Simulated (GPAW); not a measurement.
Runs of GPAW 26.7.0 on MnSe. Symmetry: Fm-3m, No. 225, cubic system. The conventional cell has a = 5.469 Å, b = 5.469 Å, c = 5.469 Å, α = 90.00°, β = 90.00°, γ = 90.00°. Around Se (site symmetry m-3m) lie 6 Mn at 2.73 Å. Mn (site symmetry m-3m) is surrounded by 6 Se at 2.73 Å. The cell is a database's computed one.

```csv
task,level,potentials or basis,spin,k mesh,band path,band points,spin axis theta (degrees),spin axis phi (degrees),data set,pressure (GPa),moment (μB)
band structure,PBEsol,"PAW data sets generated in the run's folder for this functional, pw","collinear, ferromagnetic start, SOC",7 × 7 × 7,"GXWKGLUWLK,UX",100,0,0,-,-6.0,4.69
band structure,RPBE,"the program's PAW data sets (release 1.2.1) made for this functional, pw","collinear, ferromagnetic start, SOC",7 × 7 × 7,"GXWKGLUWLK,UX",100,0,0,-,0.3,4.75
single point,PBE,"GPAW PAW data sets (gpaw-data 1.2.1), pw","collinear, ferromagnetic start",8 × 8 × 8,-,-,-,-,-,(a),4.69
band structure,r2SCAN,"GPAW PAW data sets (gpaw-data 1.2.1), pw","collinear, ferromagnetic start, SOC",7 × 7 × 7,"GXWKGLUWLK,UX",100,90,0,-,0.2,(b)
```

Alike in all rows: cell as given; cutoff (eV) 600; smearing fermi-dirac 0.05 eV.

Q: Estimate the missing entries.

A: (a) -2.6; (b) 4.97.

Caveats: a cell with one magnetic atom can't hold antiferromagnetic order, which such compounds often take; spin-orbit coupling was added after a scalar SCF, so levels and gaps hold it while energy, forces, pressure and moments don't (some runs); the PAW data sets were made with another functional, which shifts forces and pressure a little (some runs).

Wall time of the runs with 2 atoms in the input: PBE single point, 34 s; RPBE band structure, 1.9 min; PBEsol band structure, 2.1 min; r2SCAN band structure, 7 min. They ran on one thread of Arm Neoverse V1 or Arm Neoverse V2. This isn't a like-for-like benchmark. The hosts were shared, so the times are rough.
